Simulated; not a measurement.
**AlP: convergence with n extra bands**

Input of the first run (n extra bands 1); the others differ in this setting and in those tied to it:

Contents of input.yaml:

```yaml
crystal:
  lattice:
    - [0.0, 2.7255, 2.7255]
    - [2.7255, 0.0, 2.7255]
    - [2.7255, 2.7255, 0.0]
  atoms:
    - { symbol: P, position: [0.76755, 0.748622, 0.730921] }
    - { symbol: Al, position: [0.003879, -0.008762, -0.00151] }
hamiltonian:
  xc: pbe
  pseudopotentials: { kind: paw }
kpoints:
  mp_grid: { grid: [6, 6, 6] }
scf:
  occupations: { method: cold, width: 0.05 }
  n_extra_bands: 1
output:
  forces: true
  stress: true
  eigenvalues: true
```

Potentials or basis: built-in PAW.

The run is started by

```bash
$ dft run input.yaml --threads 2 --pin off --max-ram 5632MiB --backend cpu --events-out ev --progress --plain --runs-dir out
```

The cell isn't the ideal one: atoms moved at random, drawn with an rms of 0.05 Å.

Hardware: 2 threads of Intel(R) Xeon(R) Processor @ 2.50GHz (Skylake/Cascade Lake), on a shared host.

```tsv
n extra bands	energy less the tightest run, at zero smearing (meV/atom)	SCF cycles	CPU time (s)	peak memory (GiB)
1	0.00	4	6.5	0.35
2	0.00	5	6.3	0.35
4	0.00	5	6.7	0.36
8	0.00	5	8.8	0.37
16	0.00	5	11	0.4
32	0.00	5	17	0.45
```

Against the tightest run, the energy stays within 1 meV/atom from 1 on. The tightest run that finished is the yardstick and may itself not be fully converged.
